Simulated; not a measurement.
Mg3Si under changes of volume

One of the cells (20.050 Å³/atom); the others are scaled copies at fixed shape and fractional positions:

```
Si Mg
1.0
     3.12725    0.00000    0.00000
     0.00000    4.93519    0.00000
     0.00000    0.00000    5.19634
Si Mg
1 3
Direct
  0.50000 0.00000 0.16437
  0.50000 0.50000 0.84138
  0.00000 0.50000 0.32648
  0.00000 0.00000 0.66778
```

The cell comes from a database or a generator and needn't be the stable form of this composition.

| Item | Value |
| --- | --- |
| Program | unnamed code |
| Functional | r2SCAN |
| Potentials or basis | built-in PAW |
| Cutoff | 500 eV (not typed: the program's choice for these potentials) |
| k mesh | 9 × 6 × 5 |
| Occupations | fermi-dirac, width 0.05 eV |
| Spin | no spin polarisation |

| volume (Å³/atom) | energy over the lowest point (meV/atom) | pressure (GPa) | largest force (eV/Å) |
| --- | --- | --- | --- |
| 18.847 | ? | ? | ? |
| 19.248 | 1.39 | 1.1 | 0.036 |
| 19.649 | 0.00 | 0.0 | 0.037 |
| 20.050 | 1.08 | -0.9 | 0.038 |
| 20.451 | 4.41 | -1.8 | 0.039 |
| 20.852 | 9.78 | -2.5 | 0.039 |
| 21.252 | 17.01 | -3.2 | 0.040 |

Task: What does the run at 18.847 Å³/atom give?

Result: Energy over the lowest point 5.52 meV/atom; pressure 2.2 GPa; largest force 0.038 eV/Å.

Worked out: A Birch-Murnaghan fit of order 3 (a polynomial in V^(-2/3)) to the other rows has its minimum at 19.67 Å³/atom with B0 = V·E''(V) = 48 GPa and B' = 3.6 at fixed shape and positions, which overstates the stiffness. It gives 5.48 meV/atom at 18.847 Å³/atom, against the run's 5.52, and -dE/dV = 2.2 GPa, against 2.2.

Energies are extrapolated to zero smearing.

Caveats: the PAW data sets come from PBE, with cores solved anew for the run's functional, which leaves a small shift of forces and pressure.

Timing: 7 timed runs behind this (r2SCAN single point; inputs of 4 atoms) needed 8.9 to 12 s of wall time each (median 9.1 s), on 2 threads of Arm Neoverse V2. Launch command: `dft run input.yaml --threads 2 --pin off --max-ram 5632MiB --backend cpu --events-out ev --progress --plain --runs-dir out`. The hosts were shared, so the times are rough. The program was a development build.
